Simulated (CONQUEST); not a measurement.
CdTe:

```
Te Cd
1.0
     4.53255    0.00000    0.00000
     0.00000    4.53255    0.00000
     0.00000    0.00000    6.41000
Te Cd
2 2
Direct
  0.00392 0.50718 0.24298
  0.50392 0.00718 0.74298
  0.48665 0.50005 0.50466
  0.98665 0.00005 0.00466
```

The cell isn't the ideal one: atoms moved at random, drawn with an rms of 0.05 Å.

- Program: CONQUEST 1.3
- Task: relaxation of the atoms
- Functional: LDA-VWN
- Potentials or basis: PseudoDojo NC LDA, DZP, grid cutoff 120 Ha
- k mesh: 4 × 4 × 3
- Occupations: fermi-dirac, width 0.027 eV
- Spin: no spin polarisation

At the start: volume 32.92 Å³/atom.

Problem. Where does the relaxation end?

Solution. Over 9 steps the energy falls by 16.0 meV/atom; space group F-43m (No. 216, to 0.05 Å).

The path:
| step | energy change (eV) | largest force (eV/Å) |
| --- | --- | --- |
| 1 | 0.0000 | 0.5454 |
| 2 | -0.0116 | 0.4943 |
| 3 | -0.0288 | 0.4129 |
| 4 | -0.0445 | 0.3210 |
| 5 | -0.0547 | 0.2301 |
| 6 | -0.0600 | 0.1583 |
| 7 | -0.0625 | 0.1008 |
| 8 | -0.0636 | 0.0718 |
| 9 | -0.0642 | 0.0485 |

Final structure:
```xyz
4
Lattice="4.5326 0.0000 0.0000 0.0000 4.5326 0.0000 0.0000 0.0000 6.4100" Properties=species:S:1:pos:R:3 pbc="T T T"
Te    4.5146    2.2821    1.5924
Te    2.2483    0.0158    4.7974
Cd    2.2408    2.2829    3.1987
Cd    4.5071    0.0166    6.4037
```

Caveat: the log labels positions in bohr as Å; the basis of atomic orbitals isn't converged, which shifts pressures, moduli and gaps.

The LDA-VWN relaxation behind this needed 3.4 min of wall time on one thread of AMD EPYC 9R14 (Zen 4). Command: `Conquest`. The host was shared, so the time is rough.
